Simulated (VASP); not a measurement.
Set up this calculation in VASP 6.6.1, as the native input.

```
Task                   : relaxation of cell and atoms
Functional             : PBEsol
Dispersion             : D3
Potentials or basis    : VASP PAW PBE potentials, release 64 (Ga_d, P)
Cutoff                 : 600 eV
k mesh                 : 8 × 8 × 4
Occupations            : fermi-dirac, width 0.05 eV
Spin                   : no spin polarisation
Further INCAR settings : ALGO = Normal; EDIFF = 1e-06; IBRION = 2; EDIFFG = -0.02; NSW = 40; ISIF = 3
```

The structure of GaP lies in POSCAR:

```
GaP
1.0
    3.8417188846      0.0000000000      0.0000000000
   -1.9208594423      3.3270261483      0.0000000000
    0.0000000000      0.0000000000      6.3329327300
Ga P
2 2
Direct
    0.3333333333      0.6666666667      0.0000544900
    0.6666666667      0.3333333333      0.5000544900
    0.3333333333      0.6666666667      0.3739455100
    0.6666666667      0.3333333333      0.8739455100
```

Measurements of this composition are mostly on another form, of space group No. 216.

The input as run:

INCAR

```
PREC = Accurate
ENCUT = 600
EDIFF = 1E-6
ISMEAR = -1
SIGMA = 0.05
LREAL = False
LASPH = True
NELM = 100
ALGO = Normal
ISIF = 3
LWAVE = False
LCHARG = False
GGA = PS
IVDW = 11
IBRION = 2
NSW = 40
EDIFFG = -0.02
```

KPOINTS

```
regular mesh
0
Gamma
  8 8 4
```

Potentials or basis: VASP PAW PBE potentials, release 64 (Ga_d, P).

The run is started by

```sh
$ cat potpaw_PBE.64/Ga_d/POTCAR potpaw_PBE.64/P/POTCAR > POTCAR
$ mpirun -np 1 vasp_std > vasp.out
```

Results of the run:

| Quantity | Value |
| --- | --- |
| Relaxed volume | 19.79 Å³/atom |
| Relaxed cell | a = 3.812 Å, b = 3.812 Å, c = 6.291 Å, α = 90.00°, β = 90.00°, γ = 120.00° |
| Space group after relaxing (to 0.05 Å) | P6_3mc (No. 186) |
| Energy gained by relaxing | 2.9 meV/atom |
| Ionic steps | 6 |
| Pressure after relaxing | -0.1 GPa |
| Largest force after relaxing | 0.011 eV/Å |
| Band gap on the k mesh | 1.34 eV, direct |
| Dispersion energy per atom | -0.164 eV |

Caveat: the PAW data sets were made with another functional, which shifts forces and pressure a little.

Run time: 3.2 min on 1 thread of Intel(R) Xeon(R) Platinum 8488C (Sapphire Rapids), on a shared host, peak memory 0.27 GiB.
